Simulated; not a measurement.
Space group I-4 (No. 82). a = 4.486 Å, b = 4.486 Å, c = 6.814 Å, α = 90.00°, β = 90.00°, γ = 90.00°
```
atom site symmetry x y z
   B    2c      -4..  0.0000  0.5000  0.2500
  As    2a      -4..  0.0000  0.0000  0.0000
   O    8g         1  0.1579  0.2755  0.1325
```

Equation of state of this BAsO4 structure (not necessarily the ground state), with shape and atoms relaxed at each volume where symmetry leaves them free. These are results of an electronic-structure code, DFT r2SCAN, scalar-relativistic, plane waves, PAW, not measurements.

Cutoff 500 eV; k points 8×8×8 on the computed 6-atom cell (Γ-centred); Gaussian smearing, width 0.02 eV; no spin polarisation.

```
V (Å³/atom) E − E(largest V) (meV/atom) P (GPa) gap on mesh (eV)
     10.739                         1.13     3.77              5.61
     11.082                        -4.75     1.76              5.57
     11.424                        -6.60     0.00              5.52
     11.767                        -4.89    -1.56              5.48
     12.110                         0.00    -2.96              5.43
```

Task: Fit a third-order Birch–Murnaghan equation to E(V).

Result: V0 = 11.42 Å³/atom, B0 = 56 GPa, B0' = 3.0.

The gaps are read on the mesh, which can miss the band edges, so they can be too wide.

Wall-clock times with 6 atoms in the input, where recorded: r2SCAN cell relaxation, 2.4 min on one thread of Arm Neoverse V1; r2SCAN fixed-volume relaxation (4 runs), 2.7 to 3.4 min each on one thread of Intel Xeon Platinum 8259CL (Skylake/Cascade Lake). The times give a sense of scale, and aren't a controlled comparison. The hosts were shared, so the times are rough. The program was a development build.
